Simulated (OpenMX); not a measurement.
## CaF2 (Fluorite): equation of state with PBE

CaF2 (Fluorite):

```xyz
3
Lattice="0.0000 2.7310 2.7310 2.7310 0.0000 2.7310 2.7310 2.7310 0.0000" Properties=species:S:1:pos:R:3 pbc="T T T"
Ca    0.0000    0.0000    0.0000
F     4.0965    4.0965    4.0965
F     1.3655    1.3655    1.3655
```

| Quantity | Value |
| --- | --- |
| Program | OpenMX 3.8.5 |
| Task | equation of state |
| Functional | PBE |
| Potentials or basis | OpenMX 2013 PBE set, Ca9.0-s3p2, F6.0-s2p2, fixed grid of 36 × 36 × 36 points |
| k mesh | 9 × 9 × 9 |
| Occupations | fermi-dirac, width 0.05 eV |
| Spin | no spin polarisation |
| Mixing scheme | rmm-diisk |
| SCF threshold | 1e-08 Ha |
| Solver | band |
| Grid points, held for all volumes | 36 × 36 × 36 |

```yaml
Equilibrium_volume: "15.19 Å³/atom (rough: see the caveat)"
Bulk_modulus: 70 GPa (rough)
```

Energy against volume, from the lowest point:
| volume (Å³/atom) | energy (meV/atom) |
| --- | --- |
| 12.764 | 107.35 |
| 13.036 | 78.92 |
| 13.308 | 55.35 |
| 13.579 | 36.03 |
| 13.851 | 20.63 |
| 14.122 | 8.72 |
| 14.394 | 0.00 |

Caveat: the minimum lies near or beyond the end of the volumes run; volumes in these bases differ from converged ones by about 1 %, for some elements by several; the basis of atomic orbitals isn't converged, which shifts pressures, moduli and gaps.
